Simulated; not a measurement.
## GdAl

```xyz
2
Lattice="3.6280 0.0000 0.0000 0.0000 3.6280 0.0000 0.0000 0.0000 3.6280" Properties=species:S:1:pos:R:3 pbc="T T T"
Gd    0.0000    0.0000    0.0000
Al    1.8140    1.8140    1.8140
```

Atoms are numbered in the order listed.

Structure from Materials Project entry mp-12753 (possibly hypothetical), not relaxed further.

Where the f shell is localised, expect the real compound to differ from this run without U.

Other magnetic orders may lie lower; this is the state that the run reached.

Spin–orbit coupling is left out, though it moves levels of the heavy atoms by tenths of an eV or more.

All numbers are computed: DFT, r2SCAN, all-electron LAPW, scalar-relativistic; DFT, r2SCAN, PAW with the program's default frozen-core files, scalar-relativistic.

For LAPW: a Γ-centred 10×10×10 k mesh, Fermi–Dirac smearing of 0.08 eV, basis error target 0.25 meV/atom, spin-polarised from start moments Gd1 7 μB. PAW takes a cutoff of 500 eV at this cell (files made with PBE, cores remade for this functional). The runs share mesh, smearing and spin set-up. Values come from LAPW unless marked.

| Quantity | Value |
| --- | --- |
| Pressure at this cell | 0.21 GPa |
| Band gap | none: bands cross the Fermi level, a metal |
| Moment of the cell | 7.21 μB |
| Moments in the spheres | Gd1 7.26, Al2 -0.08 μB |
| Density of states at the Fermi level (0.2 eV bin) | 0.62 states/eV per cell |
| Löwdin charges (with 0.05 e of the cell spilling out of the atomic basis, so their sizes and signs hang on that basis) | Gd1 0.29, Al2 -0.25 e |
| Bader charges (from the PAW run) | Gd1 +1.14, Al2 -1.14 e |
| Volume per atom | 23.88 Å³ |

Time and hardware: of two timed runs behind this (inputs of 2 atoms), the shorter took 36 s of wall time and the longer 79 s, on one thread (processor not recorded). The program was a development build.
